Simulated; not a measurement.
ThSi2Pt2, a database entry at a rescaled volume

```xyz
5
Lattice="0.0000 4.3207 0.0000 4.3207 0.0000 0.0000 2.1603 2.1603 -4.9676" Properties=species:S:1:pos:R:3 pbc="T T T"
Si    2.1603    2.1603   -1.2419
Si    4.3207    4.3207   -3.7257
Pt    2.1603    4.3207   -2.4838
Pt    4.3207    2.1603   -2.4838
Th    0.0000    0.0000    0.0000
```

Method: PBE, no spin polarisation; PAW, plane waves to 420 eV, 7×7×7 Γ-centred mesh, cold occupations (width 0.0186 eV), atoms fixed.

Where is the largest force?

The largest is on Si2 (and as large on other atoms): 0.48 eV/Å, components (0.00, 0.00, -0.48). It makes 0° with the line to a nearest neighbour, Si1 at 2.48 Å, pointing towards it.

Which element gives electrons and which takes them?

Bader charges in e: Th +1.85, Si +0.31, Pt -1.23. In the mean Th gives up most and Pt takes most.

Is the cell too large or too small?

The pressure is -2.1 GPa (compression positive), so with the atoms held at these fractions the cell would first shrink. The principal stresses -2.9, -1.7, -1.7 GPa differ, so its shape would change too.

What is the formation energy?

-1.02 eV an atom against the elements' usual phases (free molecules for gases, crystals otherwise, with no correction for O₂ or N₂), so it is bound against them; other compounds may still compete. Relaxing would lower it.

Is there a gap?

It is a metal, with about 2.7 states/eV a cell as the mean within 0.25 eV of the Fermi level, mostly Pt d (33 %), Th d (23 %) and Si p (22 %).

Origin: a database entry at a rescaled volume.

Timing: the run behind this (5 atoms in its input) took 38 s of wall time on one thread (processor not recorded). The program was a development build.
